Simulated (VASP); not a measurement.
PrIn3 under changes of volume

One of the cells (25.983 Å³/atom); the others are scaled copies at fixed shape and fractional positions:

```
Pr In
1.0
     4.70163    0.00000    0.00000
     0.00000    4.70163    0.00000
     0.00000    0.00000    4.70163
Pr In
1 3
Direct
  0.00000 0.00000 0.00000
  0.50000 0.50000 0.00000
  0.50000 0.00000 0.50000
  0.00000 0.50000 0.50000
```

- Program: VASP 6.6.1
- Functional: PBE
- Potentials or basis: VASP PAW PBE potentials, release 64 (Pr, In_d)
- Cutoff: 520 eV
- k mesh: 6 × 6 × 6
- Occupations: fermi-dirac, width 0.05 eV
- Spin: collinear spin, ferromagnetic start
- Starting moments: [2.0, 0.0, 0.0, 0.0] μB

```tsv
volume (Å³/atom)	energy over the lowest point (meV/atom)	pressure (GPa)
23.945	52.97	4.8
24.454	18.56	3.8
25.983	0.00	0.2
26.492	31.46	-1.4
27.002	?	?
```

Q: What does the run at 27.002 Å³/atom give?

A: Energy over the lowest point 4.69 meV/atom; pressure -1.6 GPa.

The energies don't lie on one smooth curve, so no fit is given. The run at 27.002 Å³/atom lies farthest off, from a change of basis, grid or state.

Energies are extrapolated to zero smearing.

Caveats: the magnetic or orbital state may not be the lowest; without U or exact exchange the f levels are misplaced, which can close gaps and shift moments and volumes.

Time and hardware: 5 timed runs behind this (PBE equation of state; inputs of 4 atoms) needed 2.9 to 9 min of wall time each (median 4.6 min), on one MPI rank of Intel Xeon 6975P-C (Granite Rapids). Launch command: `mpirun -np 1 vasp_std > vasp.out`. The hosts were shared, so the times are rough.
